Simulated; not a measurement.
# HgS (F-43m): settings compared, part 2 of 2

The steps go on from the part before.

## Step 5: Single point, PBE, 24.05 Å³/atom (volume scaled by 0.96)

input.yaml reads:

```yaml
crystal:
  lattice:
    - [0.0, 2.8863066391, 2.8863066391]
    - [2.8863066391, 0.0, 2.8863066391]
    - [2.8863066391, 2.8863066391, 0.0]
  atoms:
    - { symbol: Hg, position: [0.0, 0.0, 0.0] }
    - { symbol: S, position: [0.75, 0.75, 0.75] }
hamiltonian:
  xc: pbe
  pseudopotentials: { kind: nc }
kpoints:
  mp_grid: { grid: [8, 8, 8] }
scf:
  occupations: { method: fermi_dirac, width: 0.05 }
output:
  forces: true
  stress: true
  eigenvalues: true
```

The run is started by

```sh
> dft run input.yaml --threads 2 --pin off --max-ram 5120MiB --backend cpu --events-out ev --progress --plain --runs-dir out
```

Wall time 1.5 s (2 threads of INTEL XEON PLATINUM 8581C at 2.30GHz (Emerald Rapids), shared host); peak memory 0.43 GiB.

Results (log left out):

```yaml
Free_energy: -4830.3548 eV
Pressure: 7.5 GPa
Band_gap_on_the_k_mesh: none (metal or under the smearing width)
```

## Step 6: Single point, PBE, 24.55 Å³/atom (volume scaled by 0.98)

input.yaml, as its differences from that of step 5:

```diff
@@ -2,5 +2,5 @@
   lattice:
-    - [0.0, 2.8863066391, 2.8863066391]
-    - [2.8863066391, 0.0, 2.8863066391]
-    - [2.8863066391, 2.8863066391, 0.0]
+    - [0.0, 2.9062128311, 2.9062128311]
+    - [2.9062128311, 0.0, 2.9062128311]
+    - [2.9062128311, 2.9062128311, 0.0]
   atoms:
```

Potentials or basis: NC with PseudoDojo standard (PBE files).

The run is started by

```sh
> dft run input.yaml --threads 2 --pin off --max-ram 5120MiB --backend cpu --events-out ev --progress --plain --runs-dir out
```

Run time: 1.4 s. Hardware: 2 threads of INTEL XEON PLATINUM 8581C at 2.30GHz (Emerald Rapids), shared host; peak memory 0.45 GiB.

It converged, with:

```
Free energy            : -4830.3962 eV
Pressure               : 5.8 GPa
Band gap on the k mesh : none (metal or under the smearing width)
```

## Step 7: Single point, PBE, 25.05 Å³/atom

input.yaml, as its differences from that of step 6:

```diff
@@ -2,5 +2,5 @@
   lattice:
-    - [0.0, 2.9062128311, 2.9062128311]
-    - [2.9062128311, 0.0, 2.9062128311]
-    - [2.9062128311, 2.9062128311, 0.0]
+    - [0.0, 2.92585, 2.92585]
+    - [2.92585, 0.0, 2.92585]
+    - [2.92585, 2.92585, 0.0]
   atoms:
```

The run is started by

```sh
> dft run input.yaml --threads 2 --pin off --max-ram 5120MiB --backend cpu --events-out ev --progress --plain --runs-dir out
```

Wall time 1.5 s (2 threads of INTEL XEON PLATINUM 8581C at 2.30GHz (Emerald Rapids), shared host); peak memory 0.4 GiB.

Results (log left out):

| Property | Result |
| --- | --- |
| Free energy | -4830.4277 eV |
| Pressure | 4.3 GPa |
| Band gap on the k mesh | none (metal or under the smearing width) |

## Step 8: Single point, PBE, 25.55 Å³/atom (volume scaled by 1.02)

input.yaml, as its differences from that of step 7:

```diff
@@ -2,5 +2,5 @@
   lattice:
-    - [0.0, 2.92585, 2.92585]
-    - [2.92585, 0.0, 2.92585]
-    - [2.92585, 2.92585, 0.0]
+    - [0.0, 2.9452270548, 2.9452270548]
+    - [2.9452270548, 0.0, 2.9452270548]
+    - [2.9452270548, 2.9452270548, 0.0]
   atoms:
```

The run is started by

```sh
> dft run input.yaml --threads 2 --pin off --max-ram 5120MiB --backend cpu --events-out ev --progress --plain --runs-dir out
```

It took 1.5 s on 2 threads of INTEL XEON PLATINUM 8581C at 2.30GHz (Emerald Rapids), shared host; peak memory 0.41 GiB.

Results (log left out):

- Free energy: -4830.4503 eV
- Pressure: 3.0 GPa
- Band gap on the k mesh: none (metal or under the smearing width)

## Step 9: Single point, PBE, 26.05 Å³/atom (volume scaled by 1.04)

input.yaml, as its differences from that of step 8:

```diff
@@ -2,5 +2,5 @@
   lattice:
-    - [0.0, 2.9452270548, 2.9452270548]
-    - [2.9452270548, 0.0, 2.9452270548]
-    - [2.9452270548, 2.9452270548, 0.0]
+    - [0.0, 2.9643524417, 2.9643524417]
+    - [2.9643524417, 0.0, 2.9643524417]
+    - [2.9643524417, 2.9643524417, 0.0]
   atoms:
```

Potentials or basis: NC with PseudoDojo standard (PBE files).

The run is started by

```sh
> dft run input.yaml --threads 2 --pin off --max-ram 5120MiB --backend cpu --events-out ev --progress --plain --runs-dir out
```

Run time: 1.6 s. Hardware: 2 threads of INTEL XEON PLATINUM 8581C at 2.30GHz (Emerald Rapids), shared host; peak memory 0.41 GiB.

The run converged. Its results:

- Free energy: -4830.4651 eV
- Pressure: 1.8 GPa
- Band gap on the k mesh: none (metal or under the smearing width)

## Step 10: Single point, PBE, 26.55 Å³/atom (volume scaled by 1.06)

input.yaml, as its differences from that of step 9:

```diff
@@ -2,5 +2,5 @@
   lattice:
-    - [0.0, 2.9643524417, 2.9643524417]
-    - [2.9643524417, 0.0, 2.9643524417]
-    - [2.9643524417, 2.9643524417, 0.0]
+    - [0.0, 2.9832341765, 2.9832341765]
+    - [2.9832341765, 0.0, 2.9832341765]
+    - [2.9832341765, 2.9832341765, 0.0]
   atoms:
```

The run is started by

```sh
> dft run input.yaml --threads 2 --pin off --max-ram 5120MiB --backend cpu --events-out ev --progress --plain --runs-dir out
```

It took 1.6 s on 2 threads of INTEL XEON PLATINUM 8581C at 2.30GHz (Emerald Rapids), shared host; peak memory 0.41 GiB.

Results (log left out):

```
Free energy            : -4830.4727 eV
Pressure               : 0.7 GPa
Band gap on the k mesh : none (metal or under the smearing width)
```

## Step 11: Equation of state, PBE

Potentials or basis: NC with PseudoDojo standard.

This step only gathers the single runs of the series.

What came out:

| Property | Result |
| --- | --- |
| Equilibrium volume | 26.91 Å³/atom (rough: see the caveat) |
| Bulk modulus | 50 GPa (rough) |

Energy against volume, from the lowest point:
| volume (Å³/atom) | energy (meV/atom) |
| --- | --- |
| 23.544 | 85.15 |
| 24.045 | 58.94 |
| 24.546 | 38.25 |
| 25.047 | 22.51 |
| 25.548 | 11.19 |
| 26.049 | 3.82 |
| 26.550 | 0.00 |

Caveat: the minimum lies near or beyond the end of the volumes run.

## Step 12: Summary

```tsv
task	level	potentials or basis	cutoff (eV)	points for each segment of the path	gap on the mesh (eV)	pressure (GPa)
band structure	exchange-only PBE	built-in PAW	420	14	none	14.3
band structure	PBE	built-in PAW polarizable	420	14	none	4.3
equation of state	PBE	NC with PseudoDojo standard	898	-	-	-
```

Alike in all rows: no spin polarisation; cell as given; k mesh 8 × 8 × 8; smearing fermi-dirac 0.05 eV.

Caveats: spin-orbit coupling is left out, which moves the levels of the heavy elements (some runs); the PAW data sets come from PBE, with cores solved anew for the run's functional, which leaves a small shift of forces and pressure (some runs); the minimum lies near or beyond the end of the volumes run (some runs).

Absolute energies hang on the potentials; compare differences alone.
